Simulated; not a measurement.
HgAs2O6: settings compared

Run with:

```bash
dft run input.yaml --threads 1 --pin off --max-ram 2560MiB --backend cpu --events-out ev --progress --plain --runs-dir out
```

The input file (plane waves):

```yaml
crystal:
  lattice:
    - [4.855423, 0.0, 0.0]
    - [-2.427712, 4.204923, 0.0]
    - [0.0, 0.0, 4.990669]
  atoms:
    - { symbol: Hg, position: [0.0, 0.0, 0.0] }
    - { symbol: As, position: [0.3333, 0.6667, 0.5] }
    - { symbol: As, position: [0.6667, 0.3333, 0.5] }
    - { symbol: O, position: [0.38, 0.0, 0.2955] }
    - { symbol: O, position: [0.0, 0.38, 0.2955] }
    - { symbol: O, position: [0.62, 0.62, 0.2955] }
    - { symbol: O, position: [0.0, 0.62, 0.7045] }
    - { symbol: O, position: [0.62, 0.0, 0.7045] }
    - { symbol: O, position: [0.38, 0.38, 0.7045] }
  symmetry: { tolerance: 0.0003 }
kpoints:
  mp_grid: { grid: [4, 4, 4], shift: [0, 0, 0] }
magnetization:
  spin_polarized: false
scf:
  occupations: { method: fermi_dirac }
hamiltonian:
  pseudopotentials: { kind: paw }
  xc: pbe
basis:
  ecutwfc: 420
output:
  forces: true
  stress: true
  eigenvalues: true
  write_density: true
  write_potential: true
  elf: true
  volumetric_format: npy
```

Origin of the cell: a database entry, scaled a little.

The smearing width isn't typed, so it takes its default of 0.1 eV.

Output of this run (shortened):

```
SCF iter   1: F=—  HF=-26924.148614 eV  Δρ=1.97e-3  dr2=1.53e-3  defer=9
SCF iter   2: F=—  HF=-26924.151276 eV  Δρ=9.90e-4  dr2=3.15e-4  defer=18
SCF iter   3: F=—  HF=-26924.151988 eV  Δρ=3.78e-4  dr2=7.33e-5  defer=18
SCF iter   4: F=—  HF=-26924.152134 eV  Δρ=6.15e-5  dr2=5.23e-6  defer=18
SCF iter   5: F=—  HF=-26924.152138 eV  Δρ=3.32e-5  dr2=1.34e-6  defer=18
SCF iter   6: F=—  HF=-26924.152140 eV  Δρ=9.49e-6  dr2=1.34e-7  defer=18
SCF iter   7: F=-26924.152140 eV  HF=-26924.152140 eV  Δρ=3.85e-6  dr2=1.77e-8
SCF 1 converged in 7 iterations: F = -26924.152140 eV  dr2 = 1.77e-8
SCF converged after 7 iterations
Free energy (F): -26924.152140 eV
Harris-Foulkes:  -26924.152140 eV  (|F-HF|=1.60e-8)
Internal energy: -26924.151525 eV  (E = F + TS)
E sigma→0 (E₀):  -26924.151833 eV
Entropy (-TS):   -0.000615 eV (-0.068 meV/atom)
Fermi energy:    9.998619 eV
--- Per-component energies (eV) ---
  E_band       = -910.495855
  E_kinetic    = 1870.601486
  E_local      = -8525.857759  (includes V_loc(G=0)·N_el)
  E_nonlocal   = -959.313420
  E_hartree    = 3952.860261
  E_xc         = -817.938795
  E_vxc        = -982.399761  (∫ρ·V_xc dr)
  E_paw        = -14581.851572  (= ΣΔE_a)
  E_vpaw       = -219.259266  (= ΣTr[D̂ρ^β])
  E_aug_tail   = 0.015817  (compensation charges beyond the density's cutoff)
  E_ewald      = -7862.667544
  E_smearing   = -0.000615  (= −TS)
  Σ components = -26924.152140   (vs F -26924.152140, Δ=0.00e0)
--- Forces (eV/Å), atoms counted from 1 ---
  atom   1  Hg     0.000000     0.000000     0.000000
  atom   2  As     0.000000    -0.000000    -0.000000
  atom   3  As    -0.000000     0.000000     0.000000
  atom   4  O     -0.274661    -0.000000    -0.559896
  atom   5  O      0.137330    -0.237863    -0.559896
  atom   6  O      0.137330     0.237863    -0.559896
  atom   7  O     -0.137330     0.237863     0.559896
  atom   8  O      0.274661     0.000000     0.559896
  atom   9  O     -0.137330    -0.237863     0.559896
  max |Σ_I F_I| component: 2.78e-17 eV/Å
--- Stress (GPa, compression-positive) ---
       10.945231       0.000000       0.000000
        0.000000      10.945231      -0.000000
        0.000000      -0.000000      10.493560
  P = ⅓ Tr σ = 10.7947 GPa (107.947 kbar)
```

The same input was run again with these changes:

1. `basis.xc_grid` default → 3
2. `scf.algorithm` default → direct_min; `scf.lower_state_search` default → light; `scf.mixing.preconditioner` default → ldos
3. `kpoints.mp_grid.grid` [4, 4, 4] → [5, 5, 5]
4. `hamiltonian.xc` pbe → r2scan; `scf.occupations.width` default → 0.025; `total_charge` default → -1

```json
{"run": "base", "end": "converged", "SCF iterations": "7", "P (GPa)": "10.79", "max force component (eV/Å)": "0.560", "moment (μB)": "–", "ΔE(σ→0) (meV/atom)": "0"}
{"run": "1", "end": "converged", "SCF iterations": "7", "P (GPa)": "10.79", "max force component (eV/Å)": "0.560", "moment (μB)": "–", "ΔE(σ→0) (meV/atom)": "-0.01"}
{"run": "2", "end": "converged", "SCF iterations": "5", "P (GPa)": "10.79", "max force component (eV/Å)": "0.560", "moment (μB)": "–", "ΔE(σ→0) (meV/atom)": "0.00"}
{"run": "3", "end": "converged", "SCF iterations": "7", "P (GPa)": "10.81", "max force component (eV/Å)": "0.561", "moment (μB)": "–", "ΔE(σ→0) (meV/atom)": "-0.25"}
{"run": "4", "end": "converged", "SCF iterations": "9", "P (GPa)": "–", "max force component (eV/Å)": "0.175", "moment (μB)": "–", "ΔE(σ→0) (meV/atom)": "–"}
```

Energies are compared only where functional, datasets, charge and starting cell are the same.

Caveats of the base run: no spin-orbit coupling, though heavy elements are present.

Run 4: charged cell with a uniform background, whose pressure depends on convention; no moments, though an odd count or open d shells may carry them; the cutoff lies below the datasets' advice; the k mesh is coarse if the cell is a metal.

The base run took 3.3 s on 1 thread of Intel(R) Xeon(R) 6975P-C (Granite Rapids), on a shared host, peak memory 0.51 GiB, from the program's own first density.
